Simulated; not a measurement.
## Bi: the effect of target pressure

Crystal: Bi.

```
CELL_PARAMETERS angstrom
3.23838 0.00000 0.00000
0.00000 3.22164 0.00000
-0.08045 0.00000 6.44389
ATOMIC_POSITIONS crystal
Bi 0.54425 0.00000 0.74958
Bi 0.45575 0.00000 0.25042
```

This isn't the form of Bi at room conditions, which is rhombohedral.

Alike in all runs:

| Quantity | Value |
| --- | --- |
| Program | unnamed code |
| Task | relaxation of cell and atoms |
| Functional | PBEsol |
| Potentials or basis | built-in PAW |
| Cutoff | 420 eV (not typed: the program's choice for these potentials) |
| k mesh | 8 × 8 × 4 |
| Occupations | fermi-dirac, width 0.05 eV |
| Spin | no spin polarisation |

Each run relaxes the cell or the atoms first.

```tsv
target pressure	relaxed volume (Å³/atom)
0 GPa	33.23
2 GPa	31.28
5 GPa	29.85
10 GPa	28.03
20 GPa	?
30 GPa	24.19
```

Task: What does the run with target pressure 20 GPa give?

Result: Relaxed volume 25.77 Å³/atom.

Worked out: A parabola through the other rows of the relaxed volume, of slope -0.179 Å³/atom per GPa there, gives 24.91 Å³/atom, against the run's 25.77.

Caveats: the plane-wave basis is chosen anew once the cell has moved, so the energies of steps on either side of that aren't comparable; the PAW data sets come from PBE, with cores solved anew for the run's functional, which leaves a small shift of forces and pressure; the volume moved by over 15 % (some runs).

Run times: 6 timed runs behind this (PBEsol cell relaxation; inputs of 2 atoms) took 25 to 72 s of wall time each (median 39 s), on 2 threads of Arm Neoverse V2. Launch command: `dft run input.yaml --threads 2 --pin off --max-ram 5632MiB --backend cpu --events-out ev --progress --plain --runs-dir out`. The hosts were shared, so the times are rough. The program was a development build.
